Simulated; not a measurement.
**Bands of LiPd**

```xyz
2
Lattice="2.7670 0.0000 0.0000 -1.3835 2.3963 0.0000 0.0000 0.0000 4.1490" Properties=species:S:1:pos:R:3 pbc="T T T"
Li    1.3835    0.7988    0.0000
Pd    0.0000    0.0000    2.0745
```

Atom numbers follow the list: Li1, Pd2.

Conventional cell: a = 2.767 Å, b = 2.767 Å, c = 4.149 Å, α = 90.00°, β = 90.00°, γ = 120.00°. Around Li (atom 1) lie 6 Pd at 2.62 Å and 6 Li at 2.77 Å. Pd (atom 2) is surrounded by 6 Li at 2.62 Å and 6 Pd at 2.77 Å.

The cell is COD entry 1540314, as deposited and not checked against the literature; nothing was relaxed.

Spin polarisation is left out, and whether a magnetic state lies lower isn't shown here.

Computed with DFT, PBE, all-electron LAPW, scalar-relativistic.

The runs use a Γ-centred 14×14×8 k mesh, Fermi–Dirac smearing of 0.05 eV, basis error target 0.25 meV/atom, no spin polarisation.

Points in fractions of the reciprocal vectors of this cell: Γ (0, 0, 0), M (0.5, 0, 0), K (0.333, 0.333, 0), A (0, 0, 0.5), L (0.5, 0, 0.5), H (0.333, 0.333, 0.5). The path joins them by straight lines in the order Γ–M–K–Γ–A–L–H–A–L; legs that retrace an earlier one aren't tabulated. Energies are in eV from the Fermi level.

Problem. Metal or insulator at this level of theory?

Solution. No gap opens: metallic or semimetallic.

Problem. Tabulate bands 13 to 18, counted from the lowest band of the run, along the path.

Solution. 
| k (1/Å) | point | band 13 | band 14 | band 15 | band 16 | band 17 | band 18 |
| --- | --- | --- | --- | --- | --- | --- | --- |
| 0.00 | Γ | -2.54 | -2.54 | -1.05 | -1.05 | 1.22 | 7.63 |
| 0.19 |  | -2.62 | -2.44 | -1.37 | -1.08 | 1.65 | 7.62 |
| 0.37 |  | -2.77 | -2.14 | -1.97 | -1.15 | 2.58 | 7.58 |
| 0.56 |  | -2.76 | -2.56 | -1.68 | -1.25 | 3.71 | 7.44 |
| 0.75 |  | -3.05 | -2.20 | -1.35 | -1.12 | 4.96 | 6.94 |
| 0.94 |  | -3.15 | -1.45 | -1.14 | -0.56 | 5.81 | 6.23 |
| 1.12 |  | -2.91 | -1.51 | -0.14 | 0.09 | 4.43 | 7.40 |
| 1.31 | M | -2.82 | -1.53 | 0.02 | 0.82 | 3.65 | 7.97 |
| 1.42 |  | -2.81 | -1.58 | -0.26 | 1.09 | 3.67 | 8.06 |
| 1.53 |  | -2.78 | -1.71 | -0.74 | 1.54 | 3.75 | 8.32 |
| 1.64 |  | -2.73 | -1.91 | -1.22 | 1.97 | 3.86 | 8.24 |
| 1.74 |  | -2.67 | -2.15 | -1.68 | 2.36 | 3.99 | 7.50 |
| 1.85 |  | -2.62 | -2.41 | -2.10 | 2.71 | 4.07 | 6.89 |
| 1.96 |  | -2.64 | -2.58 | -2.47 | 3.03 | 4.01 | 6.51 |
| 2.07 | K | -2.79 | -2.77 | -2.55 | 3.22 | 3.87 | 6.40 |
| 2.28 |  | -2.62 | -2.46 | -2.45 | 2.42 | 4.68 | 6.61 |
| 2.50 |  | -2.91 | -2.61 | -2.04 | 1.17 | 6.22 | 6.95 |
| 2.72 |  | -3.15 | -2.95 | -1.67 | -0.10 | 5.92 | 7.24 |
| 2.93 |  | -3.14 | -2.74 | -1.39 | -1.19 | 4.33 | 7.45 |
| 3.15 |  | -2.88 | -2.14 | -1.96 | -1.20 | 2.92 | 7.56 |
| 3.37 |  | -2.64 | -2.40 | -1.45 | -1.09 | 1.77 | 7.61 |
| 3.58 | Γ | -2.54 | -2.54 | -1.05 | -1.05 | 1.22 | 7.63 |
| 3.69 |  | -2.54 | -2.54 | -1.06 | -1.06 | 1.06 | 7.85 |
| 3.80 |  | -2.54 | -2.54 | -1.06 | -1.06 | 0.63 | 8.46 |
| 3.91 |  | -2.54 | -2.54 | -1.07 | -1.07 | 0.05 | 9.33 |
| 4.01 |  | -2.54 | -2.54 | -1.08 | -1.08 | -0.58 | 10.38 |
| 4.12 |  | -2.53 | -2.53 | -1.21 | -1.09 | -1.09 | 11.50 |
| 4.23 |  | -2.53 | -2.53 | -1.78 | -1.10 | -1.10 | 12.60 |
| 4.34 | A | -2.53 | -2.53 | -2.12 | -1.10 | -1.10 | 13.22 |
| 4.53 |  | -2.56 | -2.43 | -2.33 | -1.13 | -0.90 | 13.23 |
| 4.71 |  | -2.71 | -2.42 | -2.13 | -1.21 | -0.48 | 13.04 |
| 4.90 |  | -2.76 | -2.19 | -1.66 | -1.32 | -0.02 | 11.94 |
| 5.09 |  | -2.24 | -1.71 | -1.44 | -1.11 | 0.46 | 10.40 |
| 5.28 |  | -1.89 | -1.55 | -0.56 | -0.49 | 0.92 | 9.05 |
| 5.46 |  | -1.71 | -1.62 | -0.14 | 0.99 | 1.28 | 7.56 |
| 5.65 | L | -1.65 | -1.65 | 0.02 | 1.43 | 1.82 | 6.50 |
| 5.76 |  | -1.70 | -1.65 | -0.19 | 1.49 | 2.07 | 6.51 |
| 5.87 |  | -1.86 | -1.64 | -0.64 | 1.67 | 2.63 | 6.53 |
| 5.97 |  | -2.08 | -1.63 | -1.13 | 1.94 | 3.32 | 6.57 |
| 6.08 |  | -2.33 | -1.65 | -1.58 | 2.26 | 4.07 | 6.57 |
| 6.19 |  | -2.59 | -2.03 | -1.62 | 2.59 | 4.86 | 6.08 |
| 6.30 |  | -2.81 | -2.40 | -1.62 | 2.88 | 5.64 | 5.69 |
| 6.41 | H | -2.85 | -2.63 | -1.62 | 3.00 | 5.52 | 6.15 |
| 6.62 |  | -2.62 | -2.39 | -1.59 | 2.55 | 4.30 | 6.17 |
| 6.84 |  | -2.57 | -2.20 | -1.60 | 1.75 | 2.11 | 7.60 |
| 7.06 |  | -3.05 | -1.80 | -1.79 | 0.25 | 0.96 | 9.45 |
| 7.27 |  | -3.16 | -2.09 | -1.48 | -1.10 | 0.28 | 11.55 |
| 7.49 |  | -2.83 | -2.36 | -1.94 | -1.27 | -0.32 | 13.04 |
| 7.70 |  | -2.54 | -2.39 | -2.38 | -1.14 | -0.84 | 13.24 |
| 7.92 | A | -2.53 | -2.53 | -2.12 | -1.10 | -1.10 | 13.22 |

Run time: the run behind this (2 atoms in its input) took 89 s of wall time on one thread of Arm Neoverse N1, with a peak memory of 0.46 GiB. Launch command: `dft run input.yaml --threads 1 --pin off --max-ram 2048MiB --backend cpu --events-out ev --progress --plain --runs-dir out`. The host was shared, and the program was a development build.
